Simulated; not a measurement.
How the vibrations of ScPd3 change with volume

Level of theory: DFT LDA, scalar-relativistic, plane waves, PAW. Plane waves to 420 eV; Γ-centred k mesh 12×12×12; Fermi-Dirac smearing of 0.15 eV. No spin polarisation. Phonons by linear response, acoustic sum rule imposed.

Relaxed structure:
```xyz
4
Lattice="3.9027 0.0000 0.0000 0.0000 3.9027 0.0000 0.0000 0.0000 3.9027" Properties=species:S:1:pos:R:3 pbc="T T T"
Sc    0.0000    0.0000    0.0000
Pd    0.0000    1.9514    1.9514
Pd    1.9514    0.0000    1.9514
Pd    1.9514    1.9514    0.0000
```

In a metal, frequencies depend on the k mesh and the smearing, soft modes most.

Cells at 0.98 and 1.02 times the equilibrium volume were relaxed in shape and atoms as far as symmetry leaves them free; γ = −d ln ν / d ln V, modes matched by rank.

Task: Give the optical frequencies at Γ (cm⁻¹) at the three volumes and the mode Grüneisen parameters.

Result:
```json
{"0.98 V": "152", "V": "146", "1.02 V": "139", "γ": "2.19", "degeneracy": "3"}
{"0.98 V": "181", "V": "173", "1.02 V": "165", "γ": "2.35", "degeneracy": "3"}
{"0.98 V": "235", "V": "223", "1.02 V": "212", "γ": "2.60", "degeneracy": "3"}
```

Task: What pressures hold the two strained cells, and what bulk modulus follows?

Result: 3.95 GPa at 0.98 V and -3.51 GPa at 1.02 V, so B = −dP/d ln V ≈ 186 GPa.

Wall time of the runs, where recorded: LDA single point (2 runs, 4 atoms), 9.3 to 11 s each; LDA cell relaxation (4 atoms), 40 s; LDA phonon run (3 runs), 5.7 to 10 min each. They ran on one thread of Arm Neoverse V1. The times give a sense of scale, and aren't a controlled comparison. The hosts were shared with other jobs. The program was a development build.
